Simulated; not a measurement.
# Trial inputs on SrCo₂P₂

All trials start from this input:

```yaml
crystal:
  lattice:
    - [-1.897, 1.897, 5.805]
    - [1.897, -1.897, 5.805]
    - [1.897, 1.897, -5.805]
  atoms:
    - { symbol: Sr, position: [0.0, 0.0, 0.0] }
    - { symbol: Co, position: [0.75, 0.25, 0.5], spin: 3.0 }
    - { symbol: Co, position: [0.25, 0.75, 0.5], spin: 3.0 }
    - { symbol: P, position: [0.3525, 0.3525, 0.0] }
    - { symbol: P, position: [0.6475, 0.6475, 0.0] }
basis:
  ecutwfc: 420
kpoints:
  mp_grid: { grid: [6, 6, 6] }
hamiltonian:
  xc: pbe
scf:
  occupations: { method: gaussian, width: 0.1 }
  lower_state_search: "off"
output:
  forces: true
  stress: true
  eigenvalues: true
  populations: true
magnetization:
  spin_polarized: true
```

Command:

```bash
dft run input.yaml --threads 1 --pin off --max-ram 1331MiB --backend cpu --events-out ev --progress --plain --runs-dir out
```

The run converges in 17 SCF iterations on 30 irreducible k-points: pressure -2.27 GPa, largest force 0.583 eV/Å, no gap, cell moment 0.67 μB.

The inputs are trials, many of them unsound on purpose. Their numbers show the effect of the settings and aren't properties of the material. Each trial's input is given as a difference from the reference's; energies are extrapolated to zero smearing where there is one, and pressure is positive in compression.

Problem. Trial 1:

```diff
 crystal:
   atoms:
-    - { symbol: Co, position: [0.75, 0.25, 0.5], spin: 3.0 }
-    - { symbol: Co, position: [0.25, 0.75, 0.5], spin: 3.0 }
+    - { symbol: Co, position: [0.75, 0.25, 0.5], spin: 0.37 }
+    - { symbol: Co, position: [0.25, 0.75, 0.5], spin: 0.37 }
-basis:
-  ecutwfc: 420
+basis: {}
 kpoints:
-  mp_grid: { grid: [6, 6, 6] }
+  mp_grid: { grid: [2, 2, 2], shift: [0.5, 0.5, 0.5] }
 hamiltonian:
+  hubbard: { sites: [{ site: 7, l: d, u_eff: 3.0 }], projectors: ortho-atomic }
 scf:
+  convergence: { dr2_threshold: "1e-11 eV" }
+  max_iter: 57
```

What does the program give?

Solution. The program refuses the input:

```text
Error: invalid value for `hamiltonian.hubbard.sites[].site`: index 7 out of range (n_sites = 5)
```

Next try, with these keys changed back:

```diff
 hamiltonian:
-  hubbard: { sites: [{ site: 7, l: d, u_eff: 3.0 }], projectors: ortho-atomic }
```

The run converges in 19 SCF iterations on 3 irreducible k-points: energy 79.3 meV per atom below the reference, pressure -3.48 GPa, largest force 1.383 eV/Å, no gap, cell moment 1.00 μB.

Problem. Trial 2 (volume scaled):

```diff
 crystal:
   lattice:
-    - [-1.897, 1.897, 5.805]
-    - [1.897, -1.897, 5.805]
-    - [1.897, 1.897, -5.805]
+    - [-1.8294960602, 1.8294960602, 5.5984315389]
+    - [1.8294960602, -1.8294960602, 5.5984315389]
+    - [1.8294960602, 1.8294960602, -5.5984315389]
   atoms:
-    - { symbol: Co, position: [0.75, 0.25, 0.5], spin: 3.0 }
-    - { symbol: Co, position: [0.25, 0.75, 0.5], spin: 3.0 }
+    - { symbol: Co, position: [0.75, 0.25, 0.5], spin: 0.37 }
+    - { symbol: Co, position: [0.25, 0.75, 0.5], spin: 0.37 }
+  symmetry: { tolerance: 0.001 }
 basis:
-  ecutwfc: 420
+  ecutwfc: 270
 kpoints:
-  mp_grid: { grid: [6, 6, 6] }
+  mp_grid: { kspacing: 1.0 }
 scf:
-  occupations: { method: gaussian, width: 0.1 }
+  occupations: { method: gaussian, width: 0.011 }
+  max_iter: 60
```

How does this run end?

Solution. The run converges in 17 SCF iterations on 6 irreducible k-points: energy 840 meV per atom above the reference, pressure 13.82 GPa, largest force 0.642 eV/Å, cell moment 0.30 μB. It warns that the cutoff lies under the recommended one, 420 eV for these potentials.